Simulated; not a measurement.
**LaSi**

Computed with an electronic-structure code (plane waves, PAW, 420 eV cutoff): PBE, scalar-relativistic, no spin polarisation, 8×8×4 k-mesh, Gaussian smearing of 0.05 eV; PAW files: the program's generated set soft_2.

```cif
data_structure
_symmetry_space_group_name_H-M 'P 1'
_symmetry_Int_Tables_number 1
_cell_length_a 7.1121
_cell_length_b 7.1121
_cell_length_c 6.6390
_cell_angle_alpha 90.000
_cell_angle_beta 90.000
_cell_angle_gamma 142.378
_cell_volume 205.00
loop_
_atom_site_label
_atom_site_type_symbol
_atom_site_fract_x
_atom_site_fract_y
_atom_site_fract_z
_atom_site_occupancy
La1 La 0.27522 0.72478 0.25000 1
La2 La 0.72478 0.27522 0.75000 1
La3 La 0.55138 0.44862 0.25000 1
La4 La 0.44862 0.55138 0.75000 1
Si1 Si 0.09128 0.90872 0.93708 1
Si2 Si 0.90872 0.09128 0.06292 1
Si3 Si 0.90872 0.09128 0.43708 1
Si4 Si 0.09128 0.90872 0.56292 1
```

The chain of runs began from a structure of the Materials Project database, expanded in volume; all values here are this work's own. Such entries can be computed or ordered models and not known phases.

The geometry was relaxed with PBE and stays fixed; the gap of the first row includes a band path, the others are on their meshes. A negative pressure means that the level wants a smaller cell.

```
level  k-mesh  gap (eV)  P (GPa)  f electrons (Löwdin)  rough cost (core-min)
  PBE   8×8×4     metal      0.0                  0.19                      –
```

(1) What do the gap and the pressure become under PBEsol (8×8×4)?

(2) And under PBE with spin–orbit coupling (8×8×4): gap, pressure?

(3) Give the gap and the pressure for LDA (8×8×4).

(4) And under r²SCAN (8×8×4, 500 eV): gap, pressure?

Answers:

(1) Gap zero (metallic), pressure -2.5 GPa; cost about 50 core-seconds.

(2) Gap zero (metallic), pressure 0.0 GPa; cost about 9 core-minutes.

(3) Gap zero (metallic), pressure -4.1 GPa; cost about 50 core-seconds.

(4) Gap zero (metallic), pressure 0.5 GPa; cost of the order of 110 core-seconds.

**Why the levels differ.**

To first order a pressure P at this geometry moves the equilibrium volume by ΔV/V ≈ P/B0, with B0 = 63 GPa from PBE's equation of state: r²SCAN 0.49/63.5 = +0.8 %, about 25.8 Å³/atom; PBEsol −2.54/63.5 = −4.0 %, about 24.6 Å³/atom; LDA −4.06/63.5 = −6.4 %, about 24.0 Å³/atom (from 25.62). These are estimates, not relaxations, and those over 6 % overshoot where the cell shrinks, since it stiffens.

The pressures rise from LDA over PBEsol to PBE. The gradient terms favour an uneven density and so weaken the binding; PBEsol's are smaller than PBE's, and LDA has none.

Pressures are a third of the stress tensor's trace; costs are rough, on shared cores (Arm Neoverse V1).

LaSi is metallic at every level computed, and electron counting gives a plausible reason. In the relaxed structure the silicon atoms link into planar chains with alternating cis and trans arrangements, each atom bonded to two others. In the Zintl picture, such a silicon atom needs two extra electrons to complete its octet, while trivalent lanthanum supplies three. The surplus electron per formula unit probably enters bands mixed from La d and Si–Si π* states, so the metallicity need not come from a gap that the functionals underestimate.

The small f population of 0.19 fits this picture: it suggests hybridisation tails on a nominally empty f shell rather than a localised f electron. Spin–orbit coupling leaves the pressure at 0.0 GPa, so it has little influence on the bonding that sets the volume, though it may still split individual bands near the Fermi level. How the surplus electron is shared between lanthanum and the silicon chains would need a projected density of states.
